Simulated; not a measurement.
An input (plane waves, PAW) for Ir2P that has something wrong with it:

```yaml
crystal:
  lattice:
    - [0.0, 1.94176506, 1.94176506]
    - [1.94176506, 0.0, 1.94176506]
    - [1.94176506, 1.94176506, 0.0]
  atoms:
    - { symbol: P, position: [0.0, 0.0, 0.0] }
    - { symbol: Ir, position: [0.25, 0.25, 0.25] }
    - { symbol: Ir, position: [0.75, 0.75, 0.75] }
basis:
  ecutwfc: 500
  ecutrho_ratio: 4
kpoints:
  mp_grid: { grid: [10, 10, 10] }
hamiltonian:
  xc: r2scan
scf:
  occupations: { method: gaussian, width: 0.05 }
  max_iter: 60
output:
  forces: true
  stress: true
```

Launched as:
```sh
dft run input.yaml --threads 4 --pin off --max-ram 7168MiB --backend cpu --events-out ev --progress --plain --runs-dir out
```

Task: What is wrong with it?

Result: A lattice far too small. Against the sound input: crystal.lattice: changed (the cap on iterations is only a precaution).

What the program printed:

SCF trace (energy estimate counted from the last row):
```tsv
iteration	ΔE (eV)	density residual (eV)
1	-4920.185	9.91e3
2	-630.827	1.27e3
3	-11.530	6.42e1
4	-2.906	7.22e0
5	-0.214	5.84e-1
6	-2.7e-03	1.62e-2
7	6.1e-04	8.80e-4
8	1.6e-05	3.04e-5
9	1.0e-06	6.67e-7
10	0.000	6.70e-9
```

```
SCF 1 converged in 10 iterations: F = -24538.576046 eV  dr2 = 6.70e-9
SCF converged after 10 iterations
Free energy (F): -24538.576046 eV
E sigma→0 (E₀):  -24538.575261 eV
Entropy (-TS):   -0.001569 eV (-0.523 meV/atom)
Fermi energy:    68.791071 eV
--- Forces (eV/Å), atoms counted from 1 ---
  atom   1  P      0.00000000     0.00000000     0.00000000
  atom   2  Ir     0.00000000     0.00000000     0.00000000
  atom   3  Ir     0.00000000     0.00000000     0.00000000
--- Stress (GPa, compression-positive) ---
     3463.400504       0.000000       0.000000
        0.000000    3463.400504       0.000000
        0.000000       0.000000    3463.400504
  P = ⅓ Tr σ = 3463.4005 GPa (34634.005 kbar)
```

The run converged all the same; its pressure of 3463 GPa shows the fault against the sound run's. Its energy lies 39819 meV/atom from the sound one. Run time: 0.87 s on 4 threads of AMD EPYC 9R45 96-Core Processor (Zen 5), with other jobs on the host, peak memory 0.42 GiB. The run before the change (r²SCAN, 500 eV, 10×10×10 mesh) gave:

| run | P (GPa) | gap on the mesh (eV) | cell moment (μB) | largest force component (eV/Å) |
| --- | --- | --- | --- | --- |
| sound | 0.0 | metal | – | 0.000 |
| spoiled | 3463.4 | metal | – | 0.000 |

The chain of runs began from a cell as deposited in COD, expanded in volume.

Of that run: The cell is a metal with an odd number of electrons, and spin polarisation wasn't tried.
